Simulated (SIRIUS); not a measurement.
**Mg2Ge under changes of volume**

One of the cells (21.621 Å³/atom); the others are scaled copies at fixed shape and fractional positions:

```
Ge Mg
1.0
     0.00000    3.18900    3.18900
     3.18900    0.00000    3.18900
     3.18900    3.18900    0.00000
Ge Mg
1 2
Direct
  0.00000 0.00000 0.00000
  0.75000 0.75000 0.75000
  0.25000 0.25000 0.25000
```

```yaml
Program: SIRIUS 7.12.0
Functional: PBEsol
Potentials_or_basis: PseudoDojo 0.4.1 PBEsol standard (scalar relativistic)
Cutoff: 1152 eV
Density_cutoff: 4606 eV
k_mesh: 7 × 7 × 7
Occupations: fermi-dirac, width 0.05 eV
Spin: no spin polarisation
```

```csv
volume (Å³/atom),energy over the lowest point (meV/atom),pressure (GPa),gap on the mesh (eV)
20.324,11.41,3.3,0.17
20.756,4.31,2.0,0.18
21.188,0.61,0.8,0.20
21.621,0.00,-0.3,0.22
22.053,2.17,-1.3,0.23
22.486,6.84,-2.2,0.25
22.918,?,?,?
```

**Question.** What does the run at 22.918 Å³/atom give?

**Answer.** Energy over the lowest point 13.78 meV/atom; pressure -3.0 GPa; gap on the mesh 0.26 eV.

Worked out: A Birch-Murnaghan fit of order 3 (a polynomial in V^(-2/3)) to the other rows has its minimum at 21.49 Å³/atom with B0 = V·E''(V) = 53 GPa and B' = 4.2. It gives 13.76 meV/atom at 22.918 Å³/atom, against the run's 13.78, and -dE/dV = -3.0 GPa, against -3.0. A straight line through the other rows of the gap, of slope 0.805 eV per unit of ln V, extrapolates to 0.26 eV, against the run's 0.26.

Energies are extrapolated to zero smearing.

Caveats: an odd mesh through Γ misses points on the zone boundary, where band edges often lie. Spin-orbit coupling on Ge is left out.

Run times: 7 timed runs behind this (PBEsol single point; inputs of 3 atoms) took 53 to 64 s of wall time each (median 57 s), on one thread of AMD EPYC 7R43 (Zen 3). The hosts were shared, so the times are rough.
